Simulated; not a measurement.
## MnIr: the effect of functional

Crystal: MnIr.

```
Ir Mn
1.0
     2.68906    0.00000    0.00000
     0.00000    2.68906    0.00000
     0.00000    0.00000    3.59376
Ir Mn
1 1
Cartesian
  0.0000 0.0000 0.0000
  1.3445 1.3445 1.7969
```

The cell isn't the ideal one: volume scaled by 0.96.

Alike in all runs:

```yaml
Program: an electronic-structure code
Task: single point
Potentials_or_basis: all-electron LAPW, scalar-relativistic
Basis_error_allowed: 0.001 eV/atom
k_mesh: 10 × 10 × 7
Occupations: fermi-dirac, width 0.05 eV
Spin: collinear spin, ferromagnetic start
Starting_moments: "[0.6, 4.0] μB"
```

```csv
functional,cutoff,pressure (GPa),moment (μB)
LDA,289 eV (chosen from the basis error),-20.1,1.10
PBEsol,289 eV (chosen from the basis error),?,?
r2SCAN,290 eV (chosen from the basis error),16.0,3.13
```

Task: What does the run with functional PBEsol give?

Result: Pressure -11.7 GPa; moment 1.35 μB.

Caveats: the starting moments weren't kept (some runs); the moment fell far below its start of 4 μB, so a state of higher moment may lie lower in energy (some runs).

Wall-clock times with 2 atoms in the input: LDA single point, 31 s; PBEsol single point, 40 s; r2SCAN single point, 61 s. They ran on 2 threads of Arm Neoverse V2. This isn't a like-for-like benchmark. The hosts were shared, so the times are rough. The program was a development build.
